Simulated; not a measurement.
Input file:

```yaml
crystal:
  lattice:
    - [0.0, 2.77, 2.77]
    - [2.77, 0.0, 2.77]
    - [2.77, 2.77, 0.0]
  atoms:
    - { symbol: Hg, position: [0.0978375451, 0.0143104693, -0.0224440433] }
    - { symbol: F, position: [0.25, 0.25, 0.25] }
    - { symbol: F, position: [0.75, 0.75, 0.75] }
basis:
  ecutwfc: 420
kpoints:
  mp_grid: { grid: [8, 8, 8] }
hamiltonian:
  xc: pbe
scf:
  occupations: { method: gaussian, width: 0.02 }
output:
  forces: true
  stress: true
  eigenvalues: true
```

Run as
```bash
dft run input.yaml --threads 1 --pin off --max-ram 1331MiB --backend cpu --events-out ev --progress --plain --runs-dir out
```

These are results of an electronic-structure code, DFT PBE, scalar-relativistic, plane waves, PAW, not measurements.

From the run's log, abridged (final results; tables in files aren't shown):

```
SCF 1 converged in 6 iterations: F = -15428.382474 eV  dr2 = 5.36e-8
SCF converged after 6 iterations
Free energy (F): -15428.382474 eV
Harris-Foulkes:  -15428.382474 eV  (|F-HF|=6.19e-8)
Internal energy: -15428.382474 eV  (E = F + TS)
E sigma→0 (E₀):  -15428.382474 eV
Fermi energy:    7.760669 eV
--- Per-component energies (eV) ---
  E_band       = -485.795246
  E_kinetic    = 1015.713232
  E_local      = -3876.729607  (includes V_loc(G=0)·N_el)
  E_nonlocal   = 224.837767
  E_hartree    = 1593.304272
  E_xc         = -377.655968
  E_vxc        = -463.778567  (∫ρ·V_xc dr)
  E_paw        = -10346.126821  (= ΣΔE_a)
  E_vpaw       = -572.451658  (= ΣTr[D̂ρ^β])
  E_aug_tail   = 0.005019  (compensation charges beyond the density's cutoff)
  E_ewald      = -3661.730369
  E_smearing   =  0.000000  (= −TS)
--- Forces (eV/Å), atoms counted from 1 ---
  atom   1  Hg     0.22187359    -1.60329500    -1.84915922
  atom   2  F      0.74813396     0.70252351     0.85444438
  atom   3  F     -0.97000197     0.90075485     0.99471756
--- Stress (GPa, compression-positive) ---
       15.742658      -0.570215      -0.684442
       -0.570215      12.532519       5.073020
       -0.684442       5.073021      10.007494
  P = ⅓ Tr σ = 12.7609 GPa (127.609 kbar)
--- Band table (eV; the first three rows and the last of 260) ---
  k-point 0: bands = ["-104.1910", "-52.7570", "-52.7345", "-52.7327", "-14.2795", "-13.4114", "1.6229", "1.6821", "1.8354", "3.2578", "3.5022", "5.4311", "5.6764", "6.0477", "6.8173", "6.9420", "7.0225", "8.1004", "18.7739", "19.3902", "19.4925"]
  k-point 1: bands = ["-104.1910", "-52.7570", "-52.7345", "-52.7331", "-14.2372", "-13.4418", "1.5391", "1.7484", "2.1539", "3.2313", "3.4400", "5.1201", "5.6240", "5.8599", "6.4696", "6.8391", "7.2100", "8.7335", "17.8962", "19.4055", "19.7867"]
  k-point 2: bands = ["-104.1910", "-52.7572", "-52.7347", "-52.7339", "-14.1236", "-13.5259", "1.5894", "1.9169", "2.7284", "3.2093", "3.3240", "4.3771", "5.5144", "5.6304", "5.8844", "6.7820", "7.1681", "9.9812", "16.6019", "19.8773", "20.2374"]
  k-point 259: bands = ["-104.1910", "-52.7583", "-52.7353", "-52.7337", "-13.8521", "-13.7518", "1.8623", "2.2287", "2.8140", "3.4295", "3.7924", "4.1252", "4.6779", "4.8211", "5.2221", "6.8345", "6.9934", "11.7644", "15.4171", "20.3563", "20.8263"]
```

The calculation finished and met its thresholds.

Spin–orbit coupling is left out, which can shift energies with elements as heavy as these.

Run time: the PBE single point behind this (3 atoms in its input) took 32 s on one thread (processor not recorded). The program was a development build.
